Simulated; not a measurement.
Crystal: LaBi.

```
Bi La
1.0
     0.00000    3.28250    3.28250
     3.28250    0.00000    3.28250
     3.28250    3.28250    0.00000
Bi La
1 1
Cartesian
  3.2825 3.2825 3.2825
  0.0000 0.0000 0.0000
```

| Property | Result |
| --- | --- |
| Program | unnamed code |
| Task | relaxation of cell and atoms |
| Functional | PBEsol |
| Dispersion | D4 |
| Potentials or basis | all-electron LAPW, scalar-relativistic |
| Basis error allowed | 0.001 eV/atom |
| k mesh | 7 × 7 × 7 |
| Occupations | fermi-dirac, width 0.05 eV |
| Spin | no spin polarisation |

At the start: volume 35.37 Å³/atom.

Where does the relaxation end?

Over 4 steps the energy falls by 2.9 meV/atom and the volume is 34.61 Å³/atom (-2.1 %); space group Fm-3m (No. 225, to 0.05 Å).

The path:
| step | energy change (eV) | largest force (eV/Å) | volume (Å³) |
| --- | --- | --- | --- |
| 1 | 0.0000 | 0.0000 | 70.74 |
| 2 | -0.0035 | 0.0000 | 68.27 |
| 3 | -0.0057 | 0.0000 | 69.23 |
| 4 | -0.0057 | 0.0000 | 69.23 |

Final structure:
```
Bi La
1.0
     0.00000    3.25900    3.25900
     3.25900    0.00000    3.25900
     3.25900    3.25900    0.00000
Bi La
1 1
Direct
  0.50000 0.50000 0.50000
  0.00000 0.00000 0.00000
```

Time and hardware: the PBEsol+D4 cell relaxation behind this (2 atoms in its input) took 9.6 s of wall time on 2 threads of Arm Neoverse V2, with a peak memory of 0.31 GiB. Command: `dft run input.yaml --threads 2 --pin off --max-ram 6144MiB --backend cpu --events-out ev --progress --plain --runs-dir out`. The host was shared, and the program was a development build.
